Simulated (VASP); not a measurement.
Crystal: MnNi3.

```
Ni Mn
1.0
     3.59300    0.00000    0.00000
     0.00000    3.59300    0.00000
     0.00000    0.00000    3.59300
Ni Mn
3 1
Direct
  0.50000 0.50000 0.00000
  0.50000 0.00000 0.50000
  0.00000 0.50000 0.50000
  0.00000 0.00000 0.00000
```

| Item | Value |
| --- | --- |
| Program | VASP 6.6.1 |
| Task | relaxation of cell and atoms |
| Functional | PBEsol |
| Potentials or basis | VASP PAW PBE potentials, release 64 (Ni, Mn_pv) |
| Cutoff | 600 eV |
| k mesh | 6 × 6 × 6 |
| Occupations | fermi-dirac, width 0.05 eV |
| Spin | collinear spin, ferromagnetic start |
| Starting moments | [1.0, 1.0, 1.0, 4.0] μB |

At the start: pressure -12.7 GPa; volume 11.60 Å³/atom.

Question: Where does the relaxation end?

Answer: Over 3 steps the energy falls by 35.4 meV/atom and the volume is 10.77 Å³/atom (-7.1 %); space group Pm-3m (No. 221, to 0.05 Å); moment 4.47 μB per cell.

Step by step:
| step | energy change (eV) | largest force (eV/Å) | pressure (GPa) | volume (Å³) |
| --- | --- | --- | --- | --- |
| 1 | 0.0000 | 0.0000 | -12.67 | 46.38 |
| 2 | -0.0361 | 0.0000 | 14.04 | 40.50 |
| 3 | -0.1415 | 0.0000 | 0.01 | 43.07 |

Final structure:
```xyz
4
Lattice="3.5053 0.0000 0.0000 0.0000 3.5053 0.0000 0.0000 0.0000 3.5053" Properties=species:S:1:pos:R:3 pbc="T T T"
Ni    1.7527    1.7527    0.0000
Ni    1.7527    0.0000    1.7527
Ni    0.0000    1.7527    1.7527
Mn    0.0000    0.0000    0.0000
```

Caveat: the PAW data sets were made with another functional, which shifts forces and pressure a little.

Run time: the PBEsol cell relaxation behind this (4 atoms in its input) took 1.9 min on 2 MPI ranks of Intel Xeon Platinum 8259CL (Skylake/Cascade Lake). Command: `mpirun -np 2 vasp_std > vasp.out`. The host was shared, so the time is rough.
